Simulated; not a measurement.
# ScCl: eigenvalues along the path

```
Sc Cl
1.0
     1.73650    1.00257    8.90333
    -1.73650    1.00257    8.90333
     0.00000   -2.00514    8.90333
Sc Cl
2 2
Direct
  0.21370 0.21370 0.21370
  0.78630 0.78630 0.78630
  0.39140 0.39140 0.39140
  0.60860 0.60860 0.60860
```

Atoms are numbered in the order listed.

The cell is COD entry 4343683, as deposited and not checked against the literature; nothing was relaxed.

Level of theory: DFT, PBEsol, all-electron LAPW, scalar-relativistic.

Numerical set-up: a Γ-centred 10×10×10 k mesh, Fermi–Dirac smearing of 0.02 eV, basis error target 1 meV/atom, no spin polarisation.

Path points, in fractions of the reciprocal vectors: Γ (0.000, 0.000, 0.000), T (0.500, 0.500, 0.500), H2 (0.825, 0.175, 0.500), H0 (0.500, -0.175, 0.175), L (0.500, 0.000, 0.000), S0 (0.338, -0.338, 0.000), S2 (0.662, 0.000, 0.338), F (0.500, 0.000, 0.500). Levels in eV from the Fermi level; bands 17 to 30, counted from the lowest band of the run. The gap is zero.

```
# k(1/Å) point b17 b18 b19 b20 b21 b22 b23 b24 b25 b26 b27 b28 b29 b30
0.000 Γ -16.81 -16.61 -6.18 -5.01 -3.71 -3.71 -3.61 -3.61 -2.13 0.23 1.45 1.45 1.60 1.90
0.025 - -16.81 -16.61 -6.18 -5.02 -3.71 -3.71 -3.61 -3.61 -2.12 0.23 1.44 1.44 1.60 1.91
0.050 - -16.81 -16.61 -6.18 -5.03 -3.71 -3.71 -3.62 -3.62 -2.11 0.22 1.44 1.44 1.60 1.91
0.076 - -16.81 -16.61 -6.16 -5.05 -3.71 -3.71 -3.62 -3.62 -2.08 0.20 1.44 1.44 1.60 1.91
0.101 - -16.81 -16.62 -6.15 -5.08 -3.71 -3.71 -3.62 -3.62 -2.05 0.18 1.44 1.44 1.60 1.91
0.126 - -16.81 -16.62 -6.13 -5.12 -3.70 -3.70 -3.62 -3.62 -2.01 0.15 1.44 1.44 1.60 1.91
0.151 - -16.80 -16.62 -6.11 -5.16 -3.70 -3.70 -3.62 -3.62 -1.96 0.12 1.44 1.44 1.60 1.92
0.176 - -16.80 -16.62 -6.08 -5.20 -3.70 -3.70 -3.63 -3.63 -1.92 0.09 1.44 1.44 1.61 1.92
0.202 - -16.80 -16.62 -6.06 -5.25 -3.70 -3.70 -3.63 -3.63 -1.87 0.05 1.43 1.43 1.61 1.92
0.227 - -16.80 -16.62 -6.03 -5.29 -3.69 -3.69 -3.63 -3.63 -1.82 0.02 1.43 1.43 1.61 1.93
0.252 - -16.80 -16.62 -6.00 -5.33 -3.69 -3.69 -3.64 -3.64 -1.77 -0.02 1.43 1.43 1.61 1.93
0.277 - -16.80 -16.63 -5.97 -5.37 -3.69 -3.69 -3.64 -3.64 -1.73 -0.05 1.43 1.43 1.61 1.93
0.302 - -16.80 -16.63 -5.95 -5.41 -3.68 -3.68 -3.64 -3.64 -1.71 -0.07 1.43 1.43 1.61 1.94
0.328 - -16.80 -16.63 -5.93 -5.43 -3.68 -3.68 -3.64 -3.64 -1.69 -0.08 1.43 1.43 1.61 1.94
0.353 T -16.80 -16.63 -5.92 -5.43 -3.68 -3.68 -3.64 -3.64 -1.68 -0.09 1.43 1.43 1.61 1.94
0.437 - -16.79 -16.62 -5.91 -5.42 -3.74 -3.70 -3.69 -3.65 -1.67 -0.08 1.39 1.43 1.63 1.92
0.521 - -16.76 -16.60 -5.88 -5.38 -3.89 -3.84 -3.72 -3.68 -1.64 -0.05 1.28 1.44 1.67 1.90
0.605 - -16.73 -16.57 -5.82 -5.31 -4.11 -4.05 -3.77 -3.72 -1.61 -0.01 1.13 1.47 1.71 1.87
0.689 - -16.68 -16.52 -5.74 -5.24 -4.36 -4.31 -3.83 -3.79 -1.57 0.02 0.97 1.51 1.74 1.84
0.773 - -16.62 -16.47 -5.66 -5.17 -4.60 -4.58 -3.92 -3.87 -1.52 0.03 0.80 1.58 1.76 1.81
0.857 - -16.55 -16.41 -5.58 -5.18 -4.83 -4.75 -4.03 -3.99 -1.45 0.03 0.63 1.67 1.78 1.80
0.941 - -16.48 -16.35 -5.54 -5.32 -5.03 -4.77 -4.16 -4.12 -1.36 0.02 0.48 1.76 1.81 1.82
1.025 - -16.41 -16.29 -5.58 -5.48 -5.11 -4.74 -4.29 -4.27 -1.23 0.00 0.34 1.81 1.84 1.90
1.109 - -16.34 -16.24 -5.68 -5.62 -5.09 -4.71 -4.44 -4.42 -1.08 0.00 0.22 1.83 1.89 2.00
1.193 - -16.28 -16.20 -5.78 -5.71 -5.06 -4.74 -4.58 -4.54 -0.90 -0.01 0.12 1.86 1.96 2.10
1.276 - -16.23 -16.17 -5.83 -5.74 -5.07 -4.87 -4.67 -4.59 -0.72 -0.01 0.03 1.88 2.04 2.20
1.360 - -16.18 -16.14 -5.83 -5.71 -5.16 -5.04 -4.69 -4.61 -0.55 -0.03 -0.01 1.92 2.12 2.30
1.444 - -16.16 -16.13 -5.78 -5.63 -5.30 -5.22 -4.67 -4.64 -0.43 -0.07 -0.02 1.98 2.19 2.39
1.528 H2 -16.14 -16.13 -5.71 -5.51 -5.41 -5.39 -4.66 -4.65 -0.37 -0.07 -0.05 2.06 2.22 2.43
1.546 - -16.14 -16.13 -5.70 -5.50 -5.42 -5.40 -4.66 -4.64 -0.37 -0.07 -0.05 2.06 2.22 2.43
1.563 - -16.14 -16.13 -5.70 -5.50 -5.42 -5.40 -4.66 -4.64 -0.36 -0.06 -0.05 2.06 2.22 2.43
1.580 - -16.14 -16.13 -5.70 -5.49 -5.42 -5.41 -4.67 -4.64 -0.36 -0.06 -0.05 2.07 2.22 2.43
1.597 - -16.14 -16.13 -5.70 -5.49 -5.42 -5.41 -4.67 -4.64 -0.36 -0.06 -0.05 2.07 2.22 2.43
1.614 - -16.14 -16.13 -5.70 -5.48 -5.43 -5.42 -4.67 -4.64 -0.36 -0.06 -0.05 2.07 2.22 2.43
1.632 - -16.14 -16.13 -5.70 -5.48 -5.43 -5.42 -4.67 -4.64 -0.36 -0.06 -0.05 2.07 2.22 2.43
1.649 - -16.14 -16.13 -5.70 -5.48 -5.43 -5.42 -4.67 -4.64 -0.36 -0.06 -0.05 2.07 2.22 2.43
1.666 - -16.14 -16.13 -5.70 -5.48 -5.43 -5.42 -4.67 -4.64 -0.36 -0.06 -0.05 2.07 2.22 2.43
1.683 - -16.14 -16.13 -5.70 -5.48 -5.43 -5.42 -4.67 -4.64 -0.36 -0.06 -0.05 2.07 2.22 2.43
1.701 - -16.14 -16.13 -5.70 -5.49 -5.42 -5.41 -4.67 -4.64 -0.36 -0.06 -0.05 2.07 2.22 2.43
1.718 - -16.14 -16.13 -5.70 -5.49 -5.42 -5.41 -4.67 -4.64 -0.36 -0.06 -0.05 2.07 2.22 2.43
1.735 - -16.14 -16.13 -5.70 -5.50 -5.42 -5.40 -4.66 -4.64 -0.36 -0.06 -0.05 2.06 2.22 2.43
1.752 - -16.14 -16.13 -5.70 -5.50 -5.42 -5.40 -4.66 -4.64 -0.37 -0.07 -0.05 2.06 2.22 2.43
1.769 H0 -16.14 -16.13 -5.71 -5.51 -5.41 -5.39 -4.66 -4.65 -0.37 -0.07 -0.05 2.06 2.22 2.43
1.815 - -16.14 -16.13 -5.70 -5.49 -5.43 -5.41 -4.68 -4.63 -0.36 -0.06 -0.05 2.08 2.22 2.42
1.860 - -16.14 -16.13 -5.73 -5.57 -5.38 -5.32 -4.69 -4.62 -0.36 -0.08 -0.04 2.05 2.21 2.43
1.905 - -16.15 -16.13 -5.79 -5.65 -5.30 -5.22 -4.70 -4.61 -0.37 -0.11 -0.02 1.96 2.19 2.48
1.951 - -16.16 -16.13 -5.86 -5.73 -5.19 -5.12 -4.70 -4.60 -0.39 -0.13 -0.02 1.85 2.17 2.55
1.996 - -16.17 -16.14 -5.93 -5.80 -5.07 -5.04 -4.68 -4.59 -0.40 -0.16 -0.02 1.73 2.14 2.64
2.041 - -16.18 -16.14 -5.99 -5.86 -4.98 -4.96 -4.63 -4.58 -0.42 -0.19 -0.02 1.61 2.12 2.74
2.086 - -16.19 -16.15 -6.05 -5.92 -4.95 -4.84 -4.57 -4.56 -0.44 -0.21 -0.03 1.49 2.10 2.83
2.132 - -16.20 -16.15 -6.10 -5.97 -4.94 -4.74 -4.55 -4.47 -0.45 -0.24 -0.04 1.38 2.08 2.93
2.177 - -16.21 -16.16 -6.15 -6.01 -4.93 -4.67 -4.50 -4.38 -0.46 -0.26 -0.06 1.28 2.06 2.99
2.222 - -16.22 -16.16 -6.18 -6.05 -4.94 -4.65 -4.43 -4.29 -0.48 -0.28 -0.07 1.19 2.05 3.03
2.267 - -16.22 -16.17 -6.21 -6.08 -4.94 -4.63 -4.35 -4.22 -0.49 -0.30 -0.08 1.11 2.04 3.08
2.313 - -16.23 -16.17 -6.24 -6.10 -4.95 -4.63 -4.29 -4.16 -0.49 -0.31 -0.09 1.06 2.04 3.12
2.358 - -16.23 -16.17 -6.25 -6.11 -4.95 -4.63 -4.26 -4.13 -0.50 -0.32 -0.09 1.02 2.03 3.16
2.403 L -16.23 -16.17 -6.25 -6.11 -4.95 -4.63 -4.24 -4.12 -0.50 -0.32 -0.10 1.01 2.03 3.17
2.478 - -16.24 -16.18 -6.23 -6.09 -4.97 -4.63 -4.24 -4.11 -0.59 -0.25 -0.08 1.03 2.03 3.14
2.553 - -16.26 -16.19 -6.16 -6.02 -5.02 -4.63 -4.22 -4.09 -0.74 -0.17 -0.04 1.06 2.00 3.07
2.628 - -16.30 -16.22 -6.04 -5.90 -5.09 -4.63 -4.19 -4.06 -0.90 -0.13 0.05 1.12 1.96 2.96
2.703 - -16.35 -16.26 -5.88 -5.75 -5.17 -4.64 -4.15 -4.02 -1.06 -0.10 0.15 1.20 1.91 2.77
2.779 - -16.41 -16.30 -5.70 -5.57 -5.25 -4.66 -4.11 -3.97 -1.21 -0.07 0.27 1.28 1.85 2.58
2.854 - -16.47 -16.35 -5.59 -5.38 -5.22 -4.69 -4.05 -3.92 -1.35 -0.05 0.41 1.38 1.77 2.41
2.929 - -16.54 -16.39 -5.64 -5.16 -5.02 -4.72 -3.99 -3.86 -1.47 -0.02 0.56 1.47 1.70 2.27
3.004 - -16.60 -16.44 -5.75 -4.93 -4.80 -4.70 -3.94 -3.81 -1.59 0.01 0.72 1.55 1.63 2.16
3.079 - -16.66 -16.49 -5.87 -4.88 -4.57 -4.48 -3.88 -3.75 -1.70 0.06 0.88 1.56 1.62 2.07
3.154 - -16.71 -16.53 -5.97 -4.92 -4.31 -4.24 -3.82 -3.71 -1.82 0.11 1.05 1.51 1.66 2.00
3.229 - -16.75 -16.57 -6.06 -4.96 -4.06 -4.01 -3.78 -3.67 -1.92 0.15 1.20 1.48 1.66 1.97
3.304 - -16.78 -16.59 -6.13 -4.99 -3.87 -3.82 -3.74 -3.64 -2.02 0.20 1.33 1.46 1.63 1.94
3.379 - -16.80 -16.61 -6.17 -5.01 -3.75 -3.72 -3.67 -3.62 -2.10 0.22 1.41 1.45 1.61 1.92
3.454 Γ -16.81 -16.61 -6.18 -5.01 -3.71 -3.71 -3.61 -3.61 -2.13 0.23 1.45 1.45 1.60 1.90
3.541 - -16.80 -16.61 -6.17 -5.00 -3.76 -3.72 -3.69 -3.62 -2.09 0.22 1.40 1.45 1.61 1.92
3.629 - -16.77 -16.58 -6.11 -4.97 -3.91 -3.89 -3.75 -3.65 -1.99 0.18 1.29 1.46 1.64 1.95
3.716 - -16.73 -16.55 -6.02 -4.93 -4.16 -4.13 -3.80 -3.70 -1.87 0.13 1.13 1.50 1.68 1.95
3.803 - -16.68 -16.50 -5.91 -4.88 -4.46 -4.39 -3.87 -3.78 -1.74 0.08 0.95 1.56 1.71 1.93
3.890 - -16.61 -16.45 -5.78 -4.86 -4.77 -4.63 -3.98 -3.88 -1.61 0.03 0.76 1.64 1.74 1.91
3.978 - -16.54 -16.39 -5.65 -5.04 -5.01 -4.70 -4.10 -4.00 -1.46 -0.01 0.58 1.73 1.79 1.89
4.065 - -16.46 -16.33 -5.57 -5.24 -5.22 -4.67 -4.25 -4.14 -1.30 -0.03 0.41 1.83 1.84 1.90
4.152 - -16.39 -16.28 -5.63 -5.44 -5.22 -4.64 -4.41 -4.30 -1.13 -0.04 0.27 1.89 1.90 1.95
4.239 - -16.32 -16.23 -5.75 -5.59 -5.13 -4.63 -4.57 -4.46 -0.95 -0.02 0.14 1.93 1.94 2.02
4.327 - -16.26 -16.18 -5.83 -5.68 -5.07 -4.72 -4.71 -4.55 -0.77 -0.01 0.04 1.97 1.98 2.11
4.414 - -16.21 -16.15 -5.85 -5.71 -5.11 -4.90 -4.77 -4.57 -0.60 -0.03 0.00 2.02 2.03 2.20
4.501 - -16.17 -16.14 -5.82 -5.68 -5.24 -5.10 -4.74 -4.59 -0.45 -0.08 -0.01 2.06 2.10 2.31
4.588 - -16.15 -16.13 -5.74 -5.58 -5.38 -5.29 -4.70 -4.61 -0.37 -0.08 -0.03 2.08 2.18 2.40
4.676 S0 -16.14 -16.13 -5.70 -5.48 -5.43 -5.42 -4.67 -4.64 -0.36 -0.06 -0.05 2.07 2.22 2.43
4.693 - -16.14 -16.13 -5.70 -5.48 -5.43 -5.42 -4.67 -4.64 -0.36 -0.06 -0.05 2.07 2.22 2.43
4.709 - -16.14 -16.13 -5.70 -5.48 -5.43 -5.42 -4.67 -4.64 -0.36 -0.06 -0.05 2.07 2.22 2.43
4.726 - -16.14 -16.13 -5.70 -5.47 -5.43 -5.42 -4.67 -4.64 -0.36 -0.06 -0.05 2.07 2.22 2.43
4.743 - -16.14 -16.13 -5.70 -5.47 -5.43 -5.43 -4.67 -4.64 -0.36 -0.06 -0.05 2.07 2.22 2.42
4.760 - -16.14 -16.14 -5.70 -5.47 -5.43 -5.43 -4.67 -4.64 -0.36 -0.06 -0.05 2.07 2.23 2.42
4.777 - -16.14 -16.14 -5.70 -5.47 -5.43 -5.43 -4.67 -4.64 -0.36 -0.06 -0.05 2.07 2.23 2.42
4.794 - -16.14 -16.14 -5.70 -5.47 -5.43 -5.43 -4.67 -4.64 -0.36 -0.06 -0.05 2.07 2.23 2.42
4.811 - -16.14 -16.14 -5.70 -5.47 -5.43 -5.43 -4.67 -4.64 -0.36 -0.06 -0.05 2.07 2.23 2.42
4.828 - -16.14 -16.14 -5.70 -5.47 -5.43 -5.43 -4.67 -4.64 -0.36 -0.06 -0.05 2.07 2.23 2.42
4.845 - -16.14 -16.13 -5.70 -5.47 -5.43 -5.43 -4.67 -4.64 -0.36 -0.06 -0.05 2.07 2.22 2.42
4.862 - -16.14 -16.13 -5.70 -5.47 -5.43 -5.42 -4.67 -4.64 -0.36 -0.06 -0.05 2.07 2.22 2.43
4.879 - -16.14 -16.13 -5.70 -5.48 -5.43 -5.42 -4.67 -4.64 -0.36 -0.06 -0.05 2.07 2.22 2.43
4.895 - -16.14 -16.13 -5.70 -5.48 -5.43 -5.42 -4.67 -4.64 -0.36 -0.06 -0.05 2.07 2.22 2.43
4.912 S2 -16.14 -16.13 -5.70 -5.48 -5.43 -5.42 -4.67 -4.64 -0.36 -0.06 -0.05 2.07 2.22 2.43
4.954 - -16.14 -16.13 -5.73 -5.56 -5.38 -5.33 -4.66 -4.65 -0.37 -0.08 -0.04 2.05 2.17 2.46
4.996 - -16.15 -16.13 -5.79 -5.64 -5.29 -5.24 -4.67 -4.64 -0.39 -0.09 -0.03 2.03 2.08 2.51
5.038 - -16.16 -16.13 -5.85 -5.71 -5.19 -5.14 -4.68 -4.64 -0.40 -0.11 -0.02 1.97 2.00 2.58
5.080 - -16.17 -16.14 -5.91 -5.78 -5.09 -5.05 -4.68 -4.63 -0.42 -0.12 -0.03 1.85 1.98 2.65
5.122 - -16.18 -16.14 -5.96 -5.85 -4.98 -4.97 -4.66 -4.62 -0.44 -0.14 -0.04 1.74 1.97 2.72
5.164 - -16.19 -16.15 -6.02 -5.90 -4.92 -4.87 -4.61 -4.61 -0.47 -0.15 -0.05 1.62 1.96 2.80
5.206 - -16.19 -16.15 -6.07 -5.96 -4.90 -4.78 -4.59 -4.53 -0.49 -0.16 -0.07 1.51 1.95 2.88
5.248 - -16.20 -16.16 -6.11 -6.00 -4.90 -4.71 -4.55 -4.44 -0.51 -0.17 -0.09 1.41 1.95 2.95
5.290 - -16.21 -16.16 -6.14 -6.04 -4.91 -4.68 -4.49 -4.35 -0.53 -0.18 -0.11 1.31 1.96 3.02
5.332 - -16.22 -16.16 -6.17 -6.07 -4.91 -4.66 -4.42 -4.27 -0.55 -0.19 -0.12 1.23 1.97 3.09
5.374 - -16.22 -16.17 -6.20 -6.10 -4.92 -4.66 -4.35 -4.20 -0.56 -0.19 -0.14 1.17 1.98 3.13
5.416 - -16.23 -16.17 -6.22 -6.12 -4.93 -4.66 -4.30 -4.14 -0.58 -0.20 -0.15 1.12 1.98 3.15
5.458 - -16.23 -16.17 -6.23 -6.13 -4.93 -4.65 -4.27 -4.11 -0.58 -0.20 -0.15 1.09 1.99 3.16
5.500 F -16.23 -16.17 -6.23 -6.13 -4.93 -4.65 -4.26 -4.10 -0.59 -0.20 -0.15 1.08 1.99 3.17
```

Time and hardware: the run behind this (4 atoms in its input) took 2 min of wall time on one thread of Intel Xeon Platinum 8259CL (Skylake/Cascade Lake), with a peak memory of 0.74 GiB. Command: `dft run input.yaml --threads 1 --pin off --max-ram 4096MiB --backend cpu --events-out ev --progress --plain --runs-dir out`. The host was shared, and the program was a development build.
